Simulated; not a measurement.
Density of states of InAg$_{3}$ (Pm-3m, a = 4.138 Å, b = 4.138 Å, c = 4.138 Å, α = 90.00°, β = 90.00°, γ = 90.00°), in states per eV and primitive cell, averaged over bins of 0.4 eV. Level of theory: DFT PBEsol, scalar-relativistic, plane waves, PAW.

Plane waves to 420 eV, a k mesh through Γ of 10×10×10 on the computed 4-atom cell and Gaussian smearing (0.10 eV); no spin polarisation.

The cell is relaxed at this level. The states (both spins) are summed by tetrahedra on a 15×15×15 mesh at the self-consistent density. Energies are bin centres; the table starts no lower than −8 eV and ends at 6 eV, or lower where the solved bands end.

It is a metal at this level.

| E − E_F (eV) | total | Ag 4d | In 5p | Ag 5s | In 5s |
| --- | --- | --- | --- | --- | --- |
| -7.85 | 1.14 | 0.22 | 0.09 | 0.34 | 0.47 |
| -7.45 | 2.24 | 0.83 | 0.10 | 0.30 | 0.98 |
| -7.05 | 0.25 | 0.10 | 0.01 | 0.01 | 0.13 |
| -6.65 | 0.62 | 0.40 | 0.09 | 0.11 | 0.01 |
| -6.25 | 4.47 | 3.22 | 0.53 | 0.60 | 0.08 |
| -5.85 | 13.61 | 12.14 | 0.73 | 0.63 | 0.02 |
| -5.45 | 9.73 | 9.09 | 0.39 | 0.16 | 0.02 |
| -5.05 | 10.27 | 9.56 | 0.43 | 0.18 | 0.02 |
| -4.65 | 9.30 | 8.81 | 0.27 | 0.14 | 0.01 |
| -4.25 | 14.10 | 13.69 | 0.16 | 0.17 | 0.01 |
| -3.85 | 7.59 | 7.19 | 0.14 | 0.16 | 0.06 |
| -3.45 | 5.68 | 5.16 | 0.15 | 0.17 | 0.16 |
| -3.05 | 1.44 | 0.82 | 0.19 | 0.21 | 0.17 |
| -2.65 | 1.29 | 0.47 | 0.21 | 0.36 | 0.18 |
| -2.25 | 1.02 | 0.30 | 0.28 | 0.21 | 0.16 |
| -1.85 | 0.69 | 0.17 | 0.25 | 0.10 | 0.12 |
| -1.45 | 1.11 | 0.34 | 0.45 | 0.17 | 0.09 |
| -1.05 | 1.31 | 0.31 | 0.53 | 0.24 | 0.08 |
| -0.65 | 1.26 | 0.25 | 0.55 | 0.25 | 0.09 |
| -0.25 | 1.24 | 0.20 | 0.58 | 0.23 | 0.10 |
| 0.15 | 1.16 | 0.16 | 0.55 | 0.20 | 0.11 |
| 0.55 | 1.13 | 0.14 | 0.53 | 0.19 | 0.12 |
| 0.95 | 1.09 | 0.13 | 0.48 | 0.19 | 0.14 |
| 1.35 | 1.07 | 0.11 | 0.46 | 0.20 | 0.14 |
| 1.75 | 1.05 | 0.10 | 0.43 | 0.23 | 0.12 |
| 2.15 | 1.13 | 0.10 | 0.39 | 0.36 | 0.10 |
| 2.55 | 1.16 | 0.09 | 0.34 | 0.46 | 0.07 |
| 2.95 | 1.25 | 0.08 | 0.35 | 0.48 | 0.06 |
| 3.35 | 1.20 | 0.06 | 0.29 | 0.47 | 0.06 |
| 3.75 | 1.43 | 0.06 | 0.24 | 0.57 | 0.17 |
| 4.15 | 1.31 | 0.05 | 0.21 | 0.50 | 0.12 |
| 4.55 | 1.29 | 0.04 | 0.22 | 0.42 | 0.07 |
| 4.95 | 1.61 | 0.04 | 0.27 | 0.51 | 0.07 |
| 5.35 | 1.57 | 0.04 | 0.26 | 0.51 | 0.04 |
| 5.75 | 1.62 | 0.04 | 0.31 | 0.51 | 0.03 |

The columns after the total are the main Löwdin projections on the occupied valence shells of the potentials; 3 others are left out. The rest of the total lies in those, in shells that are empty in the free atom, which aren't projected, and between the atoms.

Cost: 1 run of about 1.6 core-minutes, on Intel Xeon Processor @ 2.50GHz (Skylake/Cascade Lake) (shared hosts).